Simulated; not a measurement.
Runs of the program on K. Symmetry: Fm-3m, No. 225, cubic system. The conventional cell has a = 6.784 Å, b = 6.784 Å, c = 6.784 Å, α = 90.00°, β = 90.00°, γ = 90.00°. This isn't the form of K at room conditions, which is bcc.

```csv
task,level,potentials or basis,spin,cell,k mesh,cutoff (eV),smearing,driver,other keys,mesh quality,gap on the mesh (eV),pressure (GPa),moment (μB)
single point,r2SCAN,SSSP precision PAW,"collinear, ferromagnetic start",cell strained at random at fixed volume,5 × 5 × 5,816,fermi-dirac 0.025 eV,calculator,"kpoints.mp_grid.shift = [0.5, 0.5, 0.5]",not flagged,-,-0.1,0.12
electron localisation function,r2SCAN0+D3(BJ),JTH PAW,off,as given,5 × 5 × 5,690,methfessel-paxton 0.15 eV,chain,-,not flagged,none,-0.2,-
electron localisation function,r2SCAN0+D3(BJ),JTH PAW,off,as given,5 × 5 × 5,690,methfessel-paxton 0.15 eV,-,-,not flagged,none,-0.2,-
density of states,r2SCANh+D3(BJ)+ATM,SSSP precision PAW,"collinear, ferromagnetic start",volume scaled by 1.08,4 × 4 × 4,816,gaussian 0.15 eV,chain,-,coarse,none,(a),0.16
electron localisation function,B3LYP,PseudoDojo standard,off,as given,5 × 5 × 5,1007,methfessel-paxton 0.01 eV,chain,-,not flagged,none,-0.1,-
```

Q: Estimate the missing entries.

A: (a) -0.3.

Caveats: some runs use coarse meshes; the thresholds are loose for stress; pairwise dispersion overbinds metals, which lowers pressure and volume (some runs); the PAW data sets were made with another functional, which shifts forces and pressure a little (some runs); the dispersion damping was fitted for another functional or another form of the correction (some runs); the potentials were made for another functional, which shifts forces and pressure (some runs).

A gap of «none» marks a metal or a gap under the smearing width.

Cost: 5 timed runs behind this needed 51 s to 3 min of wall time each (median 79 s), on 2 threads of Arm Neoverse N1. Among them: r2SCAN single point, 79 s. The hosts were shared, so the times are rough. The program was a development build.
